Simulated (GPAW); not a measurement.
Crystal: CrN.

```
Cr N
1.0
     0.00000    2.19986    2.19986
     2.19986    0.00000    2.19986
     2.19986    2.19986    0.00000
Cr N
1 1
Cartesian
  3.2998 3.2998 3.2998
  0.0000 0.0000 0.0000
```

The cell comes from a database or a generator and needn't be the stable form of this composition.

```yaml
Program: GPAW 26.7.0
Task: relaxation of cell and atoms
Functional: PBEsol
Potentials_or_basis: PAW data sets generated in the run's folder for this functional
Cutoff: 800 eV
Basis: pw
k_mesh: 10 × 10 × 10
Occupations: fermi-dirac, width 0.05 eV
Spin: collinear spin, ferromagnetic start
Starting_moments: "[3.0, 0.0] μB"
```

At the start: pressure -5.5 GPa; volume 10.65 Å³/atom.

Task: Where does the relaxation end?

Result: Over 3 steps the energy falls by 2.9 meV/atom and the volume is 10.38 Å³/atom (-2.5 %); space group F-43m (No. 216, to 0.05 Å); moment 1.82 μB per cell.

Step by step:
| step | energy change (eV) | largest force (eV/Å) | pressure (GPa) | volume (Å³) |
| --- | --- | --- | --- | --- |
| 1 | 0.0000 | 0.0000 | -5.51 | 21.29 |
| 2 | -0.0037 | 0.0000 | -3.84 | 21.13 |
| 3 | -0.0058 | 0.0000 | 0.04 | 20.76 |

Final structure:
```xyz
2
Lattice="0.0000 2.1812 2.1812 2.1812 0.0000 2.1812 2.1812 2.1812 0.0000" Properties=species:S:1:pos:R:3 pbc="T T T"
Cr    3.2719    3.2719    3.2719
N     0.0000    0.0000    0.0000
```

Caveat: each step starts from the last one's moments, so a moment once lost doesn't come back; the real-space grid changes only in steps as the cell moves; a cell with one magnetic atom can't hold antiferromagnetic order, which such compounds often take.

The PBEsol cell relaxation behind this (2 atoms in its input) took 1.7 min of wall time on one thread of Arm Neoverse V2. The host was shared with other jobs.
